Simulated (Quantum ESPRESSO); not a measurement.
# GdB2 (P6/mmm) in Quantum ESPRESSO: single point with PBE

Aim: the single point of GdB2 with PBE.

All numbers are computed with Quantum ESPRESSO 7.5; they aren't measurements. Logs are shortened: lines on timing, memory, paths and dates and some standing lists are left out, and cuts for length are marked.

## Step 1: The structure

Symmetry: P6/mmm, No. 191, hexagonal system. Conventional cell: a = 3.302 Å, b = 3.302 Å, c = 3.946 Å, α = 90.00°, β = 90.00°, γ = 120.00°. Around Gd (site symmetry 6/mmm) lie 12 B at 2.74 Å. B (site symmetry -6m2) is surrounded by 3 B at 1.91 Å.

The cell comes from a database or a generator and needn't be the stable form of this composition.

## Step 2: Single point, PBE, collinear spin, ferromagnetic start

The input, pw.in:

```
&CONTROL
  calculation = 'scf'
  prefix = 'pwscf'
  outdir = './tmp'
  pseudo_dir = './pseudo'
  tprnfor = .true.
  tstress = .true.
  disk_io = 'nowf'
/
&SYSTEM
  ibrav = 0
  nat = 3
  ntyp = 2
  ecutwfc = 55
  ecutrho = 440
  nbnd = 22
  occupations = 'smearing'
  smearing = 'fd'
  degauss = 0.00367493
  nspin = 2
  starting_magnetization(1) = 0.4722
  starting_magnetization(2) = 0
/
&ELECTRONS
  conv_thr = 6d-10
  electron_maxstep = 120
  mixing_beta = 0.3
/
ATOMIC_SPECIES
Gd   157.2500 Gd.paw.z_18.atompaw.wentzcovitch.v1.2.upf
B     10.8100 b_pbe_v1.4.uspp.F.UPF
CELL_PARAMETERS angstrom
   3.3020300589    0.0000000000    0.0000000000
  -1.6510150294    2.8596419150    0.0000000000
   0.0000000000    0.0000000000    3.9460170000
ATOMIC_POSITIONS crystal
Gd     0.0000000000    0.0000000000    0.0000000000
B      0.3333333333    0.6666666667    0.5000000000
B      0.6666666667    0.3333333333    0.5000000000
K_POINTS automatic
9 9 7 0 0 0
```

Potentials or basis: SSSP 1.3 efficiency PBE.

Command:

```bash
$ OMP_NUM_THREADS=1 pw.x -in pw.in > pw.out
```

pw.out:

```text
This program is part of the open-source Quantum ESPRESSO suite
     for quantum simulation of materials; please cite
         "P. Giannozzi et al., J. Phys.:Condens. Matter 21 395502 (2009);
         "P. Giannozzi et al., J. Phys.:Condens. Matter 29 465901 (2017);
         "P. Giannozzi et al., J. Chem. Phys. 152 154105 (2020);
     in publications or presentations arising from this work. More details at

     file Gd.paw.z_18.atompaw.wentzcovitch.v1.2.upf: wavefunction(s)  6S 0P 5D 0D 4F 0F renormalized
     Message from routine setup:
     using ibrav=0 with symmetry is DISCOURAGED, use correct ibrav instead

     G-vector sticks info
     --------------------
     sticks:   dense  smooth     PW     G-vecs:    dense   smooth      PW
     Sum        1177     583    187                39049    13841    2269

     Using Slab Decomposition

     bravais-lattice index     =            0
     lattice parameter (alat)  =       6.2399  a.u.
     unit-cell volume          =     251.4480 (a.u.)^3
     number of atoms/cell      =            3
     number of atomic types    =            2
     number of electrons       =        24.00
     number of Kohn-Sham states=           22
     kinetic-energy cutoff     =      55.0000  Ry
     charge density cutoff     =     440.0000  Ry
     scf convergence threshold =      6.0E-10
     mixing beta               =       0.3000
     number of iterations used =            8  plain     mixing
     Exchange-correlation=  SLA  PW   PBX  PBC
                           (   1   4   3   4   0   0   0)

     celldm(1)=   6.239932  celldm(2)=   0.000000  celldm(3)=   0.000000
     celldm(4)=   0.000000  celldm(5)=   0.000000  celldm(6)=   0.000000

     crystal axes: (cart. coord. in units of alat)
               a(1) = (   1.000000   0.000000   0.000000 )
               a(2) = (  -0.500000   0.866025   0.000000 )
               a(3) = (   0.000000   0.000000   1.195028 )

     reciprocal axes: (cart. coord. in units 2 pi/alat)
               b(1) = (  1.000000  0.577350 -0.000000 )
               b(2) = (  0.000000  1.154701  0.000000 )
               b(3) = (  0.000000 -0.000000  0.836801 )

     PseudoPot. # 1 for Gd read from file:
     Gd.paw.z_18.atompaw.wentzcovitch.v1.2.upf
     Pseudo is Projector augmented-wave + core cor, Zval = 18.0
     Generated using ATOMPAW code
     Shape of augmentation charge: BESSEL
     Using radial grid of 1110 points,  8 beta functions with:
                l(1) =   0
                l(2) =   0
                l(3) =   1
                l(4) =   1
                l(5) =   2
                l(6) =   2
                l(7) =   3
                l(8) =   3
     Q(r) pseudized with 0 coefficients

     PseudoPot. # 2 for B  read from file:
     b_pbe_v1.4.uspp.F.UPF
     Pseudo is Ultrasoft + core correction, Zval =  3.0
     Generated by new atomic code, or converted to UPF format
     Using radial grid of  781 points,  4 beta functions with:
                l(1) =   0
                l(2) =   0
                l(3) =   1
                l(4) =   1
     Q(r) pseudized with  8 coefficients,  rinner =    1.100   1.100   1.100

     atomic species   valence    mass     pseudopotential
     Gd               18.00   157.25000     Gd( 1.00)
     B                 3.00    10.81000     B ( 1.00)

     Starting magnetic structure
     atomic species   magnetization
     Gd              0.472
     B               0.000

     24 Sym. Ops., with inversion, found

   Cartesian axes

     site n.     atom                  positions (alat units)
         1        Gd     tau(   1) = (   0.0000000   0.0000000   0.0000000  )
         2        B      tau(   2) = (  -0.0000000   0.5773503   0.5975138  )
         3        B      tau(   3) = (   0.5000000   0.2886751   0.5975138  )

     number of k points=    48  Fermi-Dirac smearing, width (Ry)=  0.0037
                       cart. coord. in units 2pi/alat
        k(    1) = (   0.0000000   0.0000000   0.0000000), wk =   0.0017637
        k(    2) = (   0.0000000   0.0000000   0.1195430), wk =   0.0035273
        k(    3) = (   0.0000000   0.0000000   0.2390859), wk =   0.0035273
        k(    4) = (   0.0000000   0.0000000   0.3586289), wk =   0.0035273
        k(    5) = (   0.0000000   0.1283001   0.0000000), wk =   0.0105820
        k(    6) = (   0.0000000   0.1283001   0.1195430), wk =   0.0211640
[... 40 lines left out ...]
        k(   47) = (   0.3333333   0.5773503   0.2390859), wk =   0.0070547
        k(   48) = (   0.3333333   0.5773503   0.3586289), wk =   0.0070547

     Dense  grid:    39049 G-vectors     FFT dimensions: (  45,  45,  50)

     Smooth grid:    13841 G-vectors     FFT dimensions: (  30,  30,  36)

     Generating pointlists ...
     new r_m :   0.3427 (alat units)  2.1387 (a.u.) for type    1
     new r_m :   0.2382 (alat units)  1.4861 (a.u.) for type    2

     Initial potential from superposition of free atoms

     starting charge      23.9943, renormalised to      24.0000
     Starting wfcs are   40 randomized atomic wfcs

     Self-consistent Calculation

     iteration #  1     ecut=    55.00 Ry     beta= 0.30
     Davidson diagonalization with overlap
     ethr =  1.00E-02,  avg # of iterations =  2.1

     total energy              =    -696.72745084 Ry
     estimated scf accuracy    <       0.33069652 Ry

     total magnetization       =     7.54 Bohr mag/cell
     absolute magnetization    =     7.62 Bohr mag/cell

     iteration #  2     ecut=    55.00 Ry     beta= 0.30
     Davidson diagonalization with overlap
     ethr =  1.38E-03,  avg # of iterations =  2.0

     total energy              =    -696.81206227 Ry
     estimated scf accuracy    <       0.08433988 Ry

     total magnetization       =     7.45 Bohr mag/cell
     absolute magnetization    =     7.50 Bohr mag/cell

     iteration #  3     ecut=    55.00 Ry     beta= 0.30
     Davidson diagonalization with overlap
     ethr =  3.51E-04,  avg # of iterations =  1.8

     total energy              =    -696.87338180 Ry
     estimated scf accuracy    <       0.04712778 Ry

     total magnetization       =     7.51 Bohr mag/cell
     absolute magnetization    =     7.60 Bohr mag/cell
[... 95 lines left out ...]
     total energy              =    -696.89126854 Ry
     estimated scf accuracy    <       0.00000002 Ry

     total magnetization       =     7.21 Bohr mag/cell
     absolute magnetization    =     7.27 Bohr mag/cell

     iteration # 14     ecut=    55.00 Ry     beta= 0.30
     Davidson diagonalization with overlap
     ethr =  1.21E-11,  avg # of iterations =  2.5

     total energy              =    -696.89126854 Ry
     estimated scf accuracy    <          6.4E-10 Ry

     total magnetization       =     7.21 Bohr mag/cell
     absolute magnetization    =     7.27 Bohr mag/cell

     iteration # 15     ecut=    55.00 Ry     beta= 0.30
     Davidson diagonalization with overlap
     ethr =  2.67E-12,  avg # of iterations =  2.2

     Magnetic moment per site  (integrated on atomic sphere of radius R)
     atom   1 (R=0.343)  charge= 15.1866  magn=  6.9703
     atom   2 (R=0.238)  charge=  1.5303  magn= -0.0093
     atom   3 (R=0.238)  charge=  1.5303  magn= -0.0093

     End of self-consistent calculation

 ------ SPIN UP ------------

          k = 0.0000 0.0000 0.0000 (  1751 PWs)   bands (ev):

   -29.7753  -7.2560  -6.6383  -6.6383   3.5525  10.6240  10.6432  10.8256
    10.8256  10.8544  10.8544  10.9739  12.9724  13.3293  13.4775  13.4775
    19.1817  19.1817  19.8218  19.9260  19.9260  20.6661

          k = 0.0000 0.0000 0.1195 (  1739 PWs)   bands (ev):

   -29.7737  -7.3199  -6.6350  -6.6350   3.8237  10.5984  10.6242  10.8029
    10.8029  10.8635  10.8635  10.9739  11.7974  13.6544  13.6544  14.4454
    18.6575  18.6575  18.7570  18.7570  19.8924  21.8638

          k = 0.0000 0.0000 0.2391 (  1752 PWs)   bands (ev):

   -29.7701  -7.4584  -6.6276  -6.6276   4.5189  10.1213  10.6245  10.7569
    10.7569  10.8828  10.8850  10.8850  10.9739  14.1357  14.1357  15.6268
    17.5470  17.5470  17.7954  17.7954  20.0985  21.4605

          k = 0.0000 0.0000 0.3586 (  1734 PWs)   bands (ev):

   -29.7672  -7.5649  -6.6216  -6.6216   5.2425   9.1918  10.6248  10.7239
    10.7239  10.7597  10.9034  10.9034  10.9740  14.7187  14.7187  16.5008
    16.8821  16.8821  16.9666  16.9666  20.3996  21.0140

          k = 0.0000 0.1283 0.0000 (  1757 PWs)   bands (ev):

   -29.7603  -7.2271  -6.8070  -6.6737   3.7941  10.6246  10.6520  10.8160
    10.8164  10.8360  10.8384  10.9361  12.8070  13.1095  13.3190  13.4893
    18.2957  18.9399  19.7248  20.0341  20.6721  20.8922
[... 237 lines left out ...]
   -29.6285  -7.5506  -7.5506  -6.9697   8.1492   8.1492   9.3351  10.7514
    10.7514  10.7790  10.9017  10.9023  10.9023  10.9132  13.2534  13.2534
    17.2479  17.2479  19.7183  24.1316  24.1316  25.4840

          k = 0.3333 0.5774 0.1195 (  1719 PWs)   bands (ev):

   -29.6271  -7.5420  -7.5420  -7.0124   7.9535   7.9535   9.6017  10.7707
    10.7707  10.7778  10.9097  10.9133  10.9135  10.9135  13.2901  13.2901
    17.7591  17.7591  19.8225  23.6027  23.6027  24.7323

          k = 0.3333 0.5774 0.2391 (  1731 PWs)   bands (ev):

   -29.6239  -7.5224  -7.5224  -7.1064   7.5658   7.5658  10.2306  10.7721
    10.8001  10.8001  10.9137  10.9279  10.9279  10.9606  13.3719  13.3719
    19.1052  19.1052  19.9993  22.8367  22.8368  22.9888

          k = 0.3333 0.5774 0.3586 (  1734 PWs)   bands (ev):

   -29.6214  -7.5067  -7.5067  -7.1801   7.2924   7.2924  10.6655  10.7532
    10.8189  10.8189  10.9140  10.9293  10.9293  11.1691  13.4375  13.4375
    19.9006  20.8148  20.8148  22.1887  22.1887  22.2377

 ------ SPIN DOWN ----------

          k = 0.0000 0.0000 0.0000 (  1751 PWs)   bands (ev):

   -26.6796  -5.0542  -4.2907  -4.2907   3.7184  13.1747  13.6877  13.6877
    13.9080  15.4497  15.9690  15.9690  15.9958  15.9958  16.3203  16.3907
    20.0695  20.0695  20.3598  21.0111  21.0111  21.0344

          k = 0.0000 0.0000 0.1195 (  1739 PWs)   bands (ev):

   -26.6774  -5.1500  -4.2862  -4.2862   4.0272  12.1394  13.7690  13.7690
    14.7638  15.4535  15.9925  15.9925  16.0484  16.0484  16.3203  16.4678
    19.3800  19.3800  19.6615  19.6615  20.4121  21.9282

          k = 0.0000 0.0000 0.2391 (  1752 PWs)   bands (ev):

   -26.6723  -5.3529  -4.2760  -4.2760   4.8029  10.7850  13.9635  13.9635
    15.4619  15.5395  16.0646  16.0646  16.2309  16.2309  16.3204  16.8342
    18.1833  18.1833  18.7534  18.7534  20.5689  21.6004

          k = 0.0000 0.0000 0.3586 (  1734 PWs)   bands (ev):

   -26.6682  -5.5048  -4.2678  -4.2678   5.5908   9.7394  14.1312  14.1312
    15.4688  15.8045  16.1621  16.1621  16.3205  16.5511  16.5511  17.4268
    17.5101  17.5101  17.9001  17.9001  20.8189  21.2217

          k = 0.0000 0.1283 0.0000 (  1757 PWs)   bands (ev):

   -26.6612  -5.0168  -4.4996  -4.3330   3.9712  12.8784  13.0112  13.5685
    14.2428  15.5772  15.9438  16.0031  16.0055  16.0151  16.3095  16.3534
    19.1988  19.8831  20.8085  20.9173  21.2065  21.2862
[... 237 lines left out ...]
   -26.4983  -5.3881  -5.3881  -4.6800   8.3852   8.3852   9.5522  13.2591
    13.2591  15.8506  15.8506  15.8543  16.1869  16.1973  16.3560  16.3560
    18.4253  18.4253  20.7390  25.0012  25.0012  25.6830

          k = 0.3333 0.5774 0.1195 (  1719 PWs)   bands (ev):

   -26.4963  -5.3749  -5.3749  -4.7384   8.1562   8.1562   9.8426  13.4573
    13.4573  15.8555  15.8731  15.8731  16.1742  16.1978  16.3054  16.3054
    18.8720  18.8720  20.8535  24.3063  24.3063  25.5768

          k = 0.3333 0.5774 0.2391 (  1731 PWs)   bands (ev):

   -26.4920  -5.3449  -5.3449  -4.8661   7.7093   7.7093  10.5517  13.8170
    13.8170  15.8520  15.9277  15.9277  16.1438  16.1989  16.2103  16.2103
    20.1053  20.1053  21.0479  23.5047  23.5047  23.9539

          k = 0.3333 0.5774 0.3586 (  1734 PWs)   bands (ev):

   -26.4885  -5.3205  -5.3205  -4.9651   7.3981   7.3981  11.2008  14.0464
    14.0464  15.8362  15.9873  15.9873  16.1176  16.1303  16.1303  16.1999
    20.9437  21.7912  21.7912  22.9986  22.9987  23.3865

     the Fermi energy is    14.2068 ev

!    total energy              =    -696.89126855 Ry
     estimated scf accuracy    <          1.4E-11 Ry
     smearing contrib. (-TS)   =      -0.00080912 Ry
     internal energy E=F+TS    =    -696.89045943 Ry

     The total energy is F=E-TS. E is the sum of the following terms:
     one-electron contribution =     -81.73442103 Ry
     hartree contribution      =      59.65534308 Ry
     xc contribution           =     -29.62433218 Ry
     ewald contribution        =    -179.52074636 Ry
     one-center paw contrib.   =    -465.66630292 Ry

     total magnetization       =     7.21 Bohr mag/cell
     absolute magnetization    =     7.27 Bohr mag/cell

     convergence has been achieved in  15 iterations

     Forces acting on atoms (cartesian axes, Ry/au):

     atom    1 type  1   force =     0.00000000   -0.00000000   -0.00000000
     atom    2 type  2   force =    -0.00000000   -0.00000000    0.00000000
     atom    3 type  2   force =    -0.00000000   -0.00000000    0.00000000

     Total force =     0.000000     Total SCF correction =     0.000000

     Computing stress (Cartesian axis) and pressure

          total   stress  (Ry/bohr**3)                   (kbar)     P=       -2.63
  -0.00001627   0.00000000   0.00000000           -2.39        0.00        0.00
   0.00000000  -0.00001627   0.00000000            0.00       -2.39        0.00
   0.00000000   0.00000000  -0.00002110            0.00        0.00       -3.10

=------------------------------------------------------------------------------=
   JOB DONE.
=------------------------------------------------------------------------------=
```

Run time: 2.7 min. Hardware: 1 thread of Intel Xeon Platinum 8259CL at 2.50GHz (Skylake/Cascade Lake), shared host; peak memory 0.47 GiB.

What came out:

* Free energy: -9481.6887 eV
* Pressure: -0.3 GPa
* Band gap on the k mesh: none (metal or under the smearing width)
* Net moment: 7.21 μB per cell
* Absolute moment: 7.27 μB per cell
* Site moments: Gd +6.97; B -0.01 μB
* Valence electrons inside the program's atomic spheres: Gd 15.19; B 1.53

Levels at points of the mesh, in eV from the Fermi level:
Spin up:
```csv
k point,band 12,band 13,band 14,band 15,band 16,band 17,band 18,band 19,band 20,band 21
"(0.00, 0.00, 0.00)",-3.23,-1.23,-0.88,-0.73,-0.73,4.97,4.97,5.61,5.72,5.72
```
Spin down:
| k point | band 5 | band 6 | band 7 | band 8 | band 9 | band 10 | band 11 | band 12 |
| --- | --- | --- | --- | --- | --- | --- | --- | --- |
| (0.00, 0.00, 0.00) | -10.49 | -1.03 | -0.52 | -0.52 | -0.30 | 1.24 | 1.76 | 1.76 |

Caveat: spin-orbit coupling is left out, which moves the levels of the heavy elements; a cell with one magnetic atom can't hold antiferromagnetic order, which such compounds often take; without U or exact exchange the f levels are misplaced, which can shift volumes.
